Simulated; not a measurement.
# SiO2: single point with PBE

The system is SiO2.

```
CELL_PARAMETERS angstrom
5.06052 0.00000 0.00000
-2.53026 4.38254 0.00000
0.00000 0.00000 5.54135
ATOMIC_POSITIONS crystal
Si 0.50000 0.00000 0.00000
Si 0.50000 0.50000 0.66667
Si 0.00000 0.50000 0.33333
O 0.20861 0.79139 0.16667
O 0.20861 0.41721 0.50000
O 0.41721 0.20861 0.83333
O 0.79139 0.20861 0.16667
O 0.79139 0.58279 0.50000
O 0.58279 0.79139 0.83333
```

The cell comes from a database or a generator and needn't be the stable form of this composition.

```json
{"Program": "unnamed code", "Task": "single point", "Functional": "PBE", "Potentials or basis": "built-in PAW", "Cutoff": "300 eV", "Density cutoff": "1200 eV", "k mesh": "6 × 6 × 5", "Occupations": "fermi-dirac, width 0.05 eV", "Spin": "no spin polarisation"}
```

- Pressure: 4.9 GPa
- Largest force: 0.239 eV/Å
- Band gap on the k mesh: 5.65 eV, indirect (least direct gap 5.85 eV)

Forces on the atoms (eV/Å):
```
Si   0.000  0.000  0.000
Si   0.000  0.000  0.000
Si   0.000  0.000  0.000
O   -0.207  0.120  0.000
O    0.000 -0.239  0.000
O   -0.207 -0.120  0.000
O    0.207 -0.120  0.000
O    0.000  0.239  0.000
O    0.207  0.120  0.000
```

Stress tensor (GPa, compression positive):
```
4.95 0.00 0.00
0.00 4.95 0.00
0.00 0.00 4.81
```

Levels at points of the mesh, in eV from the valence-band top:
```csv
k point,band 22,band 23,band 24,band 25,band 26,band 27
"(0.00, 0.00, 0.00)",-0.46,-0.46,-0.20,5.65,8.98,8.98
"(0.00, -0.50, 0.00)",-1.00,-0.35,0.00,7.74,8.54,9.66
```

Wall time 2 s on 4 threads of Arm Neoverse V1, on a shared host, peak memory 0.36 GiB.

Caveat: odd divisions of the mesh miss points on the zone boundary, where band edges often lie, so the gap on the mesh can be too wide; the pressure holds a Pulay correction of +21.6 GPa for the finite cutoff; the cutoff lies under the one recommended for these potentials. A hybrid or GW would open this gap; PBE tends to underestimate it.
